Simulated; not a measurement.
**KNbO3: biaxial against axial strain**

This session takes KNbO3 and sets out to strain the cell in the xy plane and along z independently.

Method: DFT PBE, scalar-relativistic, plane waves, PAW.

## 1. The structure to begin with

The structure is trigonal, space group R3m (No. 160). Conventional cell: a = 5.719 Å, b = 5.719 Å, c = 7.035 Å, α = 90.00°, β = 90.00°, γ = 120.00°. K (site symmetry 3m) is surrounded by 12 O at 2.78 to 2.96 Å. Nb (site symmetry 3m) has 6 O at 1.92 to 2.14 Å as nearest neighbours. 

Coordinates:

```cif
data_structure
_symmetry_space_group_name_H-M 'R3m:H'
_symmetry_Int_Tables_number 160
_cell_length_a 5.7193
_cell_length_b 5.7193
_cell_length_c 7.0346
_cell_angle_alpha 90.000
_cell_angle_beta 90.000
_cell_angle_gamma 120.000
_cell_volume 199.28
loop_
_atom_site_label
_atom_site_type_symbol
_atom_site_symmetry_multiplicity
_atom_site_Wyckoff_symbol
_atom_site_fract_x
_atom_site_fract_y
_atom_site_fract_z
_atom_site_occupancy
K1 K 3 a 0.33333 0.66667 0.65340 1
Nb1 Nb 3 a 0.33333 0.66667 0.16361 1
O1 O 9 b 0.66559 0.83279 0.30327 1
```

It goes back to an entry of the Materials Project, which need not be the stable form.

The cell is taken as given, not relaxed at this level.

## 2. Zero of the scan

Input file input.yaml:

```yaml
crystal:
  lattice:
    - [2.8596494259, 1.6510193658, 2.3448725999]
    - [-2.8596494259, 1.6510193658, 2.3448725999]
    - [0.0, -3.3020387317, 2.3448725999]
  atoms:
    - { symbol: K, position: [0.98673772, 0.98673772, 0.98673772] }
    - { symbol: Nb, position: [0.49694733, 0.49694733, 0.49694733] }
    - { symbol: O, position: [0.96885775, 0.4704781, 0.4704781] }
    - { symbol: O, position: [0.4704781, 0.96885775, 0.4704781] }
    - { symbol: O, position: [0.4704781, 0.4704781, 0.96885775] }
basis:
  ecutwfc: 420
kpoints:
  mp_grid: { grid: [9, 9, 9] }
hamiltonian:
  xc: pbe
scf:
  occupations: { method: gaussian, width: 0.05 }
output:
  forces: true
  stress: true
  eigenvalues: true
```

Started as:

```console
$ dft run input.yaml --threads 1 --pin off --max-ram 1228MiB --backend cpu --events-out ev --progress --plain --runs-dir out
```

What it wrote, shortened:

```text
Warning: RAYON_NUM_THREADS=1 ignored (pool sized by the plan → 1); use --threads N
[...]
Pseudopotentials: kind: paw
Pseudopotential: K, paw, valence charge 9, recommended cutoff 420 eV (normal), K.paw
Pseudopotential: Nb, paw, valence charge 13, recommended cutoff 420 eV (normal), Nb.paw
Pseudopotential: O, paw, valence charge 6, recommended cutoff 420 eV (normal), O.paw
Functional definition: PBE
[...]
Crystal: 5 atoms, lattice volume = 66.426 Å³
Basis set: ecut = 420 eV, 1309 PW (Γ), exchange–correlation on 60×60×60 points (8 copies of the dense FFT grid, shifted against one another)
Bands: 25, of which v1, the nominal top of the filled ones, is band 20 counted from 1 (19 counted from 0)
Symmetry: 6 space group operations
Space group: R3m (ITA 160), of the structure as read, at distance tolerance 4.0e-5 Å
k-points: 85 of 729 (time reversal used)
[...]
SCF iter   1: F=—  HF=-7797.586743 eV  |F-HF|=—  |Δ(HF+E_count)|=         —  Δρ=1.78e-3  dr2=1.53e-3  ethr=1.77e-3  ⟨swp⟩=6.2  Hψ=10555  notcnv=0
[...]
SCF iter   6: F=-7797.586998 eV  HF=-7797.586998 eV  |F-HF|=4.77e-10  |Δ(HF+E_count)|=   8.64e-8  Δρ=4.22e-6  dr2=1.37e-8  ethr=2.50e-10  ⟨swp⟩=7.4  Hψ=9038  notcnv=0
[...]
SCF converged after 6 iterations
Free energy (F): -7797.586998 eV
[...]
E sigma→0 (E₀):  -7797.586998 eV
Fermi energy:    8.944187 eV
[...]
--- Forces (eV/Å), atoms counted from 1 ---
  atom   1  K     -0.00000000     0.00000000    -0.02620857
  atom   2  Nb     0.00000000    -0.00000000     0.29606399
  atom   3  O     -0.19278530    -0.11130465    -0.08994192
  atom   4  O      0.19278530    -0.11130465    -0.08994192
  atom   5  O     -0.00000000     0.22260929    -0.08994192
[...]
--- Stress (GPa, compression-positive) ---
       -0.430076      -0.000000      -0.000000
       -0.000000      -0.430076      -0.000000
        0.000000      -0.000000      -0.227312
  P = ⅓ Tr σ = -0.3625 GPa (-3.625 kbar)
--- Band table (eV; the first three rows and the last of 85) ---
  k-point 0: bands = ["-46.9117", "-23.0215", "-23.0215", "-22.9893", "-19.4610", "-9.1256", "-8.6647", "-8.6647", "-2.9949", "-2.9941", "-2.9941", "5.6863", "5.7153", "5.7153", "6.5589", "6.5589", "6.7139", "6.8821", "6.9543", "6.9543", "10.0585", "10.0585", "10.2791", "13.3976", "13.3976"]
[...]
```

It took 5.8 s on 1 thread of an x86-64 CPU, shared host; peak memory 0.48 GiB.

Reference values: F = -7797.5870 eV; pressure -0.36 GPa; largest force 0.296 eV/Å; gap on the mesh 2.23 eV.

## 3. Next: biaxial against axial strain

The cell is strained by p along both x and y and by q along z, with fractional coordinates fixed.

## 4. Point p = -0.050, q = -0.050

Changes to input.yaml since step 2:

```diff
@@ -2,5 +2,5 @@
   lattice:
-    - [2.8596494259, 1.6510193658, 2.3448725999]
-    - [-2.8596494259, 1.6510193658, 2.3448725999]
-    - [0.0, -3.3020387317, 2.3448725999]
+    - [2.7166669546, 1.5684683975, 2.2276289699]
+    - [-2.7166669546, 1.5684683975, 2.2276289699]
+    - [0.0, -3.1369367951, 2.2276289699]
   atoms:
```

Started as:

```console
$ dft run input.yaml --threads 1 --pin off --max-ram 1228MiB --backend cpu --events-out ev --progress --plain --runs-dir out
```

What it wrote, shortened:

```text
Warning: RAYON_NUM_THREADS=1 ignored (pool sized by the plan → 1); use --threads N
[...]
Pseudopotentials: kind: paw
Pseudopotential: K, paw, valence charge 9, recommended cutoff 420 eV (normal), K.paw
Pseudopotential: Nb, paw, valence charge 13, recommended cutoff 420 eV (normal), Nb.paw
Pseudopotential: O, paw, valence charge 6, recommended cutoff 420 eV (normal), O.paw
Functional definition: PBE
[...]
Crystal: 5 atoms, lattice volume = 56.952 Å³
Basis set: ecut = 420 eV, 1141 PW (Γ), exchange–correlation on 54×54×54 points (8 copies of the dense FFT grid, shifted against one another)
Bands: 25, of which v1, the nominal top of the filled ones, is band 20 counted from 1 (19 counted from 0)
Symmetry: 6 space group operations
Space group: R3m (ITA 160), of the structure as read, at distance tolerance 3.8e-5 Å
k-points: 85 of 729 (time reversal used)
[...]
SCF iter   1: F=—  HF=-7796.674360 eV  |F-HF|=—  |Δ(HF+E_count)|=         —  Δρ=2.84e-3  dr2=4.85e-3  ethr=1.77e-3  ⟨swp⟩=6.3  Hψ=10615  notcnv=0
[...]
SCF iter   6: F=-7796.673264 eV  HF=-7796.673264 eV  |F-HF|=5.91e-10  |Δ(HF+E_count)|=   3.89e-8  Δρ=2.85e-6  dr2=3.92e-9  ethr=1.93e-10  ⟨swp⟩=6.1  Hψ=9838  notcnv=0
[...]
SCF converged after 6 iterations
Free energy (F): -7796.673264 eV
[...]
E sigma→0 (E₀):  -7796.673264 eV
Fermi energy:    11.294008 eV
[...]
--- Forces (eV/Å), atoms counted from 1 ---
  atom   1  K      0.00000000     0.00000000    -0.13419525
  atom   2  Nb     0.00000000     0.00000000    -1.51758579
  atom   3  O      1.14964720     0.66374912     0.55059172
  atom   4  O     -1.14964720     0.66374912     0.55059172
  atom   5  O     -0.00000000    -1.32749824     0.55059172
[...]
--- Stress (GPa, compression-positive) ---
       36.781160       0.000000      -0.000000
        0.000000      36.781160       0.000000
        0.000000       0.000000      34.331238
  P = ⅓ Tr σ = 35.9645 GPa (359.645 kbar)
--- Band table (eV; the first three rows and the last of 85) ---
[... band rows left out ...]
[...]
```

It took 5.4 s on 1 thread of an x86-64 CPU, shared host; peak memory 0.47 GiB.

## 5. p = -0.050, q = 0.000

Changes to input.yaml since step 4:

```diff
@@ -2,5 +2,5 @@
   lattice:
-    - [2.7166669546, 1.5684683975, 2.2276289699]
-    - [-2.7166669546, 1.5684683975, 2.2276289699]
-    - [0.0, -3.1369367951, 2.2276289699]
+    - [2.7166669546, 1.5684683975, 2.3448725999]
+    - [-2.7166669546, 1.5684683975, 2.3448725999]
+    - [0.0, -3.1369367951, 2.3448725999]
   atoms:
```

Started as:

```console
$ dft run input.yaml --threads 1 --pin off --max-ram 1228MiB --backend cpu --events-out ev --progress --plain --runs-dir out
```

What it wrote, shortened:

```text
[...]
SCF converged after 6 iterations
Free energy (F): -7797.123252 eV
[...]
E sigma→0 (E₀):  -7797.123252 eV
Fermi energy:    10.465684 eV
[...]
--- Forces (eV/Å), atoms counted from 1 ---
  atom   1  K      0.00000000     0.00000000    -0.05089453
  atom   2  Nb     0.00000000     0.00000000    -0.94338849
  atom   3  O      0.77884975     0.44966911     0.33143175
  atom   4  O     -0.77884975     0.44966911     0.33143175
  atom   5  O      0.00000000    -0.89933822     0.33143175
[...]
--- Stress (GPa, compression-positive) ---
       25.511776      -0.000000       0.000000
        0.000000      25.511776       0.000000
        0.000000       0.000000      14.464655
  P = ⅓ Tr σ = 21.8294 GPa (218.294 kbar)
--- Band table (eV; the first three rows and the last of 85) ---
  k-point 0: bands = ["-45.0123", "-21.2899", "-21.2899", "-21.2066", "-17.9731", "-7.9821", "-7.5500", "-7.5500", "-1.5589", "-1.5589", "-1.4877", "7.0747", "7.2580", "7.2580", "7.6428", "7.6428", "7.9043", "8.2737", "8.4686", "8.4686", "11.7139", "11.7139", "12.1074", "15.9056", "15.9056"]
[...]
```

It took 5.8 s on 1 thread of an x86-64 CPU, shared host; peak memory 0.48 GiB.

## 6. Point p = -0.050, q = 0.050

Changes to input.yaml since step 5:

```diff
@@ -2,5 +2,5 @@
   lattice:
-    - [2.7166669546, 1.5684683975, 2.3448725999]
-    - [-2.7166669546, 1.5684683975, 2.3448725999]
-    - [0.0, -3.1369367951, 2.3448725999]
+    - [2.7166669546, 1.5684683975, 2.4621162299]
+    - [-2.7166669546, 1.5684683975, 2.4621162299]
+    - [0.0, -3.1369367951, 2.4621162299]
   atoms:
```

Started as:

```console
$ dft run input.yaml --threads 1 --pin off --max-ram 1228MiB --backend cpu --events-out ev --progress --plain --runs-dir out
```

What it wrote, shortened:

```text
Warning: RAYON_NUM_THREADS=1 ignored (pool sized by the plan → 1); use --threads N
[...]
Pseudopotentials: kind: paw
Pseudopotential: K, paw, valence charge 9, recommended cutoff 420 eV (normal), K.paw
Pseudopotential: Nb, paw, valence charge 13, recommended cutoff 420 eV (normal), Nb.paw
Pseudopotential: O, paw, valence charge 6, recommended cutoff 420 eV (normal), O.paw
Functional definition: PBE
[...]
Crystal: 5 atoms, lattice volume = 62.947 Å³
Basis set: ecut = 420 eV, 1227 PW (Γ), exchange–correlation on 54×54×54 points (8 copies of the dense FFT grid, shifted against one another)
Bands: 25, of which v1, the nominal top of the filled ones, is band 20 counted from 1 (19 counted from 0)
Symmetry: 6 space group operations
Space group: R3m (ITA 160), of the structure as read, at distance tolerance 4.0e-5 Å
k-points: 85 of 729 (time reversal used)
[...]
SCF iter   1: F=—  HF=-7797.238095 eV  |F-HF|=—  |Δ(HF+E_count)|=         —  Δρ=1.70e-3  dr2=1.22e-3  ethr=1.77e-3  ⟨swp⟩=6.1  Hψ=10538  notcnv=0
[...]
SCF iter   6: F=-7797.238025 eV  HF=-7797.238025 eV  |F-HF|=5.96e-9  |Δ(HF+E_count)|=   9.40e-8  Δρ=4.57e-6  dr2=1.38e-8  ethr=2.50e-10  ⟨swp⟩=7.5  Hψ=8978  notcnv=0
[...]
SCF converged after 6 iterations
Free energy (F): -7797.238025 eV
[...]
E sigma→0 (E₀):  -7797.238025 eV
Fermi energy:    9.733344 eV
[...]
--- Forces (eV/Å), atoms counted from 1 ---
  atom   1  K      0.00000000    -0.00000000     0.02372445
  atom   2  Nb     0.00000000     0.00000000    -0.19202624
  atom   3  O      0.41260416     0.23821712     0.05610839
  atom   4  O     -0.41260416     0.23821712     0.05610839
  atom   5  O     -0.00000000    -0.47643424     0.05610839
[...]
--- Stress (GPa, compression-positive) ---
       16.943782      -0.000000       0.000000
       -0.000000      16.943782       0.000000
        0.000000       0.000000      -1.631829
  P = ⅓ Tr σ = 10.7519 GPa (107.519 kbar)
--- Band table (eV; the first three rows and the last of 85) ---
[... band rows left out ...]
[...]
```

It took 5.6 s on 1 thread of an x86-64 CPU, shared host; peak memory 0.48 GiB.

## 7. Point p = 0.000, q = -0.050

Changes to input.yaml since step 6:

```diff
@@ -2,5 +2,5 @@
   lattice:
-    - [2.7166669546, 1.5684683975, 2.4621162299]
-    - [-2.7166669546, 1.5684683975, 2.4621162299]
-    - [0.0, -3.1369367951, 2.4621162299]
+    - [2.8596494259, 1.6510193658, 2.2276289699]
+    - [-2.8596494259, 1.6510193658, 2.2276289699]
+    - [0.0, -3.3020387317, 2.2276289699]
   atoms:
```

Started as:

```console
$ dft run input.yaml --threads 1 --pin off --max-ram 1228MiB --backend cpu --events-out ev --progress --plain --runs-dir out
```

What it wrote, shortened:

```text
Warning: RAYON_NUM_THREADS=1 ignored (pool sized by the plan → 1); use --threads N
[...]
Pseudopotentials: kind: paw
Pseudopotential: K, paw, valence charge 9, recommended cutoff 420 eV (normal), K.paw
Pseudopotential: Nb, paw, valence charge 13, recommended cutoff 420 eV (normal), Nb.paw
Pseudopotential: O, paw, valence charge 6, recommended cutoff 420 eV (normal), O.paw
Functional definition: PBE
[...]
Crystal: 5 atoms, lattice volume = 63.104 Å³
Basis set: ecut = 420 eV, 1261 PW (Γ), exchange–correlation on 54×54×54 points (8 copies of the dense FFT grid, shifted against one another)
Bands: 25, of which v1, the nominal top of the filled ones, is band 20 counted from 1 (19 counted from 0)
Symmetry: 6 space group operations
Space group: R3m (ITA 160), of the structure as read, at distance tolerance 4.0e-5 Å
k-points: 85 of 729 (time reversal used)
[...]
SCF iter   1: F=—  HF=-7797.443252 eV  |F-HF|=—  |Δ(HF+E_count)|=         —  Δρ=2.23e-3  dr2=2.23e-3  ethr=1.77e-3  ⟨swp⟩=6.0  Hψ=10541  notcnv=0
[...]
SCF iter   6: F=-7797.443058 eV  HF=-7797.443058 eV  |F-HF|=3.27e-9  |Δ(HF+E_count)|=   8.29e-8  Δρ=3.69e-6  dr2=8.77e-9  ethr=2.50e-10  ⟨swp⟩=7.6  Hψ=9300  notcnv=0
[...]
SCF converged after 6 iterations
Free energy (F): -7797.443058 eV
[...]
E sigma→0 (E₀):  -7797.443058 eV
Fermi energy:    9.709661 eV
[...]
--- Forces (eV/Å), atoms counted from 1 ---
  atom   1  K      0.00000000     0.00000000    -0.08033047
  atom   2  Nb     0.00000000     0.00000000    -0.23115138
  atom   3  O      0.06561031     0.03788013     0.10382611
  atom   4  O     -0.06561031     0.03788013     0.10382611
  atom   5  O     -0.00000000    -0.07576026     0.10382611
[...]
--- Stress (GPa, compression-positive) ---
        5.814610      -0.000000      -0.000000
        0.000000       5.814610      -0.000000
        0.000000      -0.000000      14.665173
  P = ⅓ Tr σ = 8.7648 GPa (87.648 kbar)
--- Band table (eV; the first three rows and the last of 85) ---
[... band rows left out ...]
[...]
```

It took 6 s on 1 thread of an x86-64 CPU, shared host; peak memory 0.48 GiB.

(Part 1 of 2 ends here.)
